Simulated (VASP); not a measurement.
# LiTaO3 (R3c) in VASP: a series of runs, part 2 of 2

VASP 6.6.1. The steps go on from the part before.

## 3. Relaxation of cell and atoms, PBE

This run uses another cell than the first one, of 10.83 Å³/atom, 1.024 times its volume.

Input file INCAR:

```
  ALGO = Normal
  EDIFF = 1E-7
  EDIFFG = -0.005
  ENCUT = 600
  GGA = PE
  IBRION = 2
  ISIF = 3
  ISMEAR = 0
  KPAR = 4
  LASPH = True
  LCHARG = False
  LREAL = False
  LWAVE = False
  NELM = 80
  NSW = 90
  PREC = Accurate
  SIGMA = 0.03
```

Input file KPOINTS:

```
k-points
0
Gamma
  6 6 6
```

Input file POSCAR:

```
LiTaO3                                  
1.0
    2.5956725690      1.4986122527      4.6389447156
   -2.5956725690      1.4986122527      4.6389447156
    0.0000000000     -2.9972245155      4.6389447156
  Li              Ta              O             
     2     2     6
Direct
     0.2819429324236590    0.2819429324236590    0.2819429324236651
     0.7819429324236590    0.7819429324236590    0.7819429324236653
     0.9999277086605055    0.9999277086605055    0.9999277086604726
     0.4999277086605057    0.4999277086605057    0.4999277086604726
     0.1185033997547202    0.3636585927839869    0.7270673663771271
     0.7270673663771295    0.1185033997547443    0.3636585927839963
     0.3636585927839887    0.7270673663771071    0.1185033997547418
     0.2270673663771072    0.8636585927839887    0.6185033997547417
     0.8636585927839868    0.6185033997547200    0.2270673663771271
     0.6185033997547443    0.2270673663771295    0.8636585927839961
```

Potentials or basis: VASP PAW PBE potentials, release 64 (Li_sv, Ta_pv, O).

Command:

```console
$ cat potpaw_PBE.64/Li_sv/POTCAR potpaw_PBE.64/Ta_pv/POTCAR potpaw_PBE.64/O/POTCAR > POTCAR
$ mpirun -np 4 vasp_std > vasp.out
```

OUTCAR:

```text
EDIFF = 1E-7
   EDIFFG = -0.005
   ENCUT = 600
   GGA = PE
   IBRION = 2
   ISIF = 3
   ISMEAR = 0
   LASPH = True
   LREAL = False
   NELM = 80
   NSW = 90
   PREC = Accurate

 ion  position               nearest neighbor table
   1  0.282  0.282  0.282-   8 2.06   9 2.06  10 2.06   4 3.03   3 3.08   3 3.08   3 3.08
   2  0.782  0.782  0.782-   7 2.06   5 2.06   6 2.06   3 3.03   4 3.08   4 3.08   4 3.08
   3  1.000  1.000  1.000-   5 1.93   7 1.93   6 1.93   9 2.08  10 2.08   8 2.08   2 3.03   1 3.08
                             1 3.08   1 3.08
   4  0.500  0.500  0.500-   9 1.93   8 1.93  10 1.93   5 2.08   6 2.08   7 2.08   1 3.03   2 3.08
                             2 3.08   2 3.08
   5  0.119  0.364  0.727-   3 1.93   2 2.06   4 2.08
   6  0.727  0.119  0.364-   3 1.93   2 2.06   4 2.08
   7  0.364  0.727  0.119-   3 1.93   2 2.06   4 2.08
   8  0.227  0.864  0.619-   4 1.93   1 2.06   3 2.08
   9  0.864  0.619  0.227-   4 1.93   1 2.06   3 2.08
  10  0.619  0.227  0.864-   4 1.93   1 2.06   3 2.08

  LATTYP: Found a trigonal (rhomboedric) cell.
 ALAT       =     5.5229668516
 COS(alpha) =     0.5582414772

  Lattice vectors:

 A1 = (   2.5956725690,   1.4986122527,   4.6389447156)
 A2 = (  -2.5956725690,   1.4986122527,   4.6389447156)
 A3 = (   0.0000000000,  -2.9972245155,   4.6389447156)

Analysis of symmetry for initial positions (statically):
=====================================================================
 Subroutine PRICEL returns:
 Original cell was already a primitive cell.

 Routine SETGRP: Setting up the symmetry group for a
 trigonal (rhombohedral) supercell.

 Subroutine GETGRP returns: Found  6 space group operations
 (whereof  3 operations were pure point group operations)
 out of a pool of 12 trial point group operations.

The static configuration has the point symmetry C_3 .
 The point group associated with its full space group is C_3v.

Analysis of symmetry for dynamics (positions and initial velocities):
=====================================================================
 Subroutine PRICEL returns:
 Original cell was already a primitive cell.

 Routine SETGRP: Setting up the symmetry group for a
 trigonal (rhombohedral) supercell.

 Subroutine GETGRP returns: Found  6 space group operations
 (whereof  3 operations were pure point group operations)
 out of a pool of 12 trial point group operations.

The dynamic configuration has the point symmetry C_3 .
 The point group associated with its full space group is C_3v.

 Subroutine INISYM returns: Found  6 space group operations
 (whereof  3 operations are pure point group operations),
 and found     1 'primitive' translations

----------------------------------------------------------------------------------------

                                     Primitive cell

  volume of cell :     108.2704

  direct lattice vectors                    reciprocal lattice vectors
     2.595672569  1.498612253  4.638944716     0.192628302  0.111214002  0.071855423
    -2.595672569  1.498612253  4.638944716    -0.192628302  0.111214002  0.071855423
     0.000000000 -2.997224516  4.638944716     0.000000000 -0.222428004  0.071855423

  length of vectors
     5.522966852  5.522966852  5.522966854     0.233746484  0.233746484  0.233746484

  position of ions in fractional coordinates (direct lattice)
     0.281942932  0.281942932  0.281942932
[... 78 lines left out ...]
   total plane-waves  NPLWV = 110592
   dimension x,y,z NGX =    48 NGY =   48 NGZ =   48
   dimension x,y,z NGXF=    96 NGYF=   96 NGZF=   96
   ions per type =               2   2   6
   NGX,Y,Z   is equivalent  to a cutoff of  14.45, 14.45, 14.45 a.u.
   NGXF,Y,Z  is equivalent  to a cutoff of  28.90, 28.90, 28.90 a.u.
 SYSTEM =  unknown system
   PREC   = accura    normal or accurate (medium, high low for compatibility)
   ISTART =      0    job   : 0-new  1-cont  2-samecut
   ICHARG =      2    charge: 1-file 2-atom 10-const
   ISPIN  =      1    spin polarized calculation?
   LNONCOLLINEAR =      F non collinear calculations
   LSORBIT =      F    spin-orbit coupling
   LASPH  =      T    aspherical Exc in radial PAW
   ENCUT  =  600.0 eV  44.10 Ry    6.64 a.u.  11.03 11.03 11.03*2*pi/ulx,y,z
   NELM   =     80;   NELMIN=  2; NELMDL= -5     # of ELM steps
   EDIFF  = 0.1E-06   stopping-criterion for ELM
   LREAL  =      F    real-space projection
   EDIFFG = -.5E-02   stopping-criterion for IOM
   NSW    =     90    number of steps for IOM
   IBRION =      2    ionic relax: 0-MD 1-quasi-New 2-CG
   NFREE  =      1    steps in history (QN), initial steepest desc. (CG)
   ISIF   =      3    stress and relaxation
   ISYM   =      2    0-nonsym 1-usesym 2-fastsym
   POTIM  = 0.5000    time-step for ionic-motion
   TEBEG  =    0.0;   TEEND  =   0.0 temperature during run
   PSTRESS=    0.0 pullay stress
   NELECT =      64.0000    total number of electrons
   NUPDOWN=      -1.0000    fix difference up-down
   EMIN   =  10.00;   EMAX   =-10.00  energy-range for DOS
   EFERMI =   0.00;   METHOD = LEGACY
   ISMEAR =     0;   SIGMA  =   0.03  broadening in eV -4-tet -1-fermi 0-gaus
   EFERMI_NEDOS =   21; number of points for ismear=-14 and -15
   IALGO  =     38    algorithm
   IMIX   =      4    mixing-type and parameters
     AMIX     =   0.40;   BMIX     =  1.00
     AMIX_MAG =   1.60;   BMIX_MAG =  1.00
  volume/ion in A,a.u.               =      10.83        73.06
  Fermi-wavevector in a.u.,A,eV,Ry     =   1.373931  2.596353 25.683535  1.887687
  Thomas-Fermi vector in A             =   2.499403
   LORBIT       =      0    0 simple, 1 ext, 2 COOP (PROOUT), +10 PAW based schemes
   GGA     = PE    functional components
   LHFCALC =     F    Hartree Fock is set to
   AEXX    =    0.0000 exact exchange contribution
   IVDW    =     0    specifies the selected vdW correction
   LEPSILON=     F    determine dielectric tensor
   LRPA    =     F    only Hartree local field effects (RPA)
 conjugate gradient relaxation of ions
 non-spin polarized calculation
 Gauss-broadening in eV      SIGMA  =   0.03
  energy-cutoff  :      600.00
  volume of cell :      108.27
 maximum number of plane-waves:      3636
 NGX is ok and might be reduce to    48
   NGX = 23   NGY = 23   NGZ = 23

--------------------------------------- Ionic step        1  -------------------------------------------

 number of electron      63.9999998 magnetization

 Free energy of the ion-electron system (eV)
  ---------------------------------------------------
  ext. energy  EPLUGINS =         0.00000000
  ---------------------------------------------------
  free energy    TOTEN  =       -84.40072656 eV

  energy without entropy =      -84.40072656  energy(sigma->0) =      -84.40072656

------------------------ aborting loop because EDIFF is reached ----------------------------------------

  FORCE on cell =-STRESS in cart. coord.  units (eV):
  Direction    XX          YY          ZZ          XY          YZ          ZX
  --------------------------------------------------------------------------------------
  -------------------------------------------------------------------------------------
  Total       -0.0562497     -0.0562497     -0.0180511      0.0000000      0.0000000     -0.0000000
  in kB       -0.8323787     -0.8323787     -0.2671184      0.0000000      0.0000000     -0.0000000
  external PRESSURE =      -0.6439586 kB  Pullay stress =       0.0000000 kB
[... 119 lines left out ...]
--------------------------------------- Ionic step        4  -------------------------------------------

 number of electron      63.9999999 magnetization

 Free energy of the ion-electron system (eV)
  ---------------------------------------------------
  ext. energy  EPLUGINS =         0.00000000
  ---------------------------------------------------
  free energy    TOTEN  =       -84.40075128 eV

  energy without entropy =      -84.40075128  energy(sigma->0) =      -84.40075128

 E-fermi :   1.7641     XC(G=0): -10.7435

 val. band max:        1.5989824869   @ k =   0.1667   0.1667   0.1667
 cond. band min:       5.3124197475   @ k =   0.0000   0.0000   0.0000
 fundamental gap:      3.7134372607
 Fermi energy:         1.7641145065

 k-point     1 :       0.0000    0.0000    0.0000
  band No.  band energies     occupation
      1     -41.1331      2.00000
      2     -41.1307      2.00000
      3     -32.1675      2.00000
      4     -32.1675      2.00000
      5     -32.1393      2.00000
      6     -32.0656      2.00000
[... 973 lines left out ...]
     37       7.3478      0.00000
     38       7.5947      0.00000

 [... further k-points ...]

------------------------ aborting loop because EDIFF is reached ----------------------------------------

  FORCE on cell =-STRESS in cart. coord.  units (eV):
  Direction    XX          YY          ZZ          XY          YZ          ZX
  --------------------------------------------------------------------------------------
  -------------------------------------------------------------------------------------
  Total        0.0097426      0.0097426      0.0158461     -0.0000000     -0.0000000      0.0000000
  in kB        0.1442321      0.1442321      0.2345899     -0.0000000     -0.0000000      0.0000000
  external PRESSURE =       0.1743514 kB  Pullay stress =       0.0000000 kB
[... 25 lines left out ...]
  FREE ENERGIE OF THE ION-ELECTRON SYSTEM (eV)
  ---------------------------------------------------
  free  energy   TOTEN  =       -84.4007512839 eV

  energy  without entropy=      -84.4007512839  energy(sigma->0) =      -84.40075128

 reached required accuracy - stopping structural energy minimisation
```

It took 2 min on 4 MPI ranks of Intel Xeon Platinum 8375C at 2.90GHz (Ice Lake), shared host; peak memory 0.43 GiB.

What came out:

- Free energy: -84.4008 eV
- Relaxed volume: 10.82 Å³/atom
- Relaxed cell: a = 5.523 Å, b = 5.523 Å, c = 5.523 Å, α = 56.05°, β = 56.05°, γ = 56.05°
- Space group after relaxing (to 0.05 Å): R3c (No. 161)
- Energy gained by relaxing: 0.0 meV/atom
- Ionic steps: 4
- Pressure after relaxing: 0.0 GPa
- Largest force after relaxing: 0.005 eV/Å
- Band gap on the k mesh: 3.71 eV, indirect (least direct gap 3.73 eV)

Forces on the atoms (eV/Å):
```
Li   0.000  0.000  0.005
Li   0.000  0.000  0.005
Ta   0.000  0.000  0.001
Ta   0.000  0.000  0.001
O   -0.003  0.002 -0.002
O    0.000 -0.003 -0.002
O    0.003  0.002 -0.002
O   -0.003  0.002 -0.002
O    0.003  0.002 -0.002
O    0.000 -0.003 -0.002
```

Final structure:
```cif
data_structure
_symmetry_space_group_name_H-M 'P 1'
_symmetry_Int_Tables_number 1
_cell_length_a 5.5228
_cell_length_b 5.5228
_cell_length_c 5.5228
_cell_angle_alpha 56.054
_cell_angle_beta 56.054
_cell_angle_gamma 56.054
_cell_volume 108.22
loop_
_atom_site_label
_atom_site_type_symbol
_atom_site_fract_x
_atom_site_fract_y
_atom_site_fract_z
_atom_site_occupancy
Li1 Li 0.28197 0.28197 0.28197 1
Li2 Li 0.78197 0.78197 0.78197 1
Ta1 Ta 0.99995 0.99995 0.99995 1
Ta2 Ta 0.49995 0.49995 0.49995 1
O1 O 0.11847 0.36370 0.72700 1
O2 O 0.72700 0.11847 0.36370 1
O3 O 0.36370 0.72700 0.11847 1
O4 O 0.22700 0.86370 0.61847 1
O5 O 0.86370 0.61847 0.22700 1
O6 O 0.61847 0.22700 0.86370 1
```

Caveat: the cutoff is under 1.25 times the usual one of these potentials, so pressure, stress and relaxed cells hold a basis-set (Pulay) error; spin-orbit coupling is left out, which moves the levels of the heavy elements. A k mesh can miss the band edges.
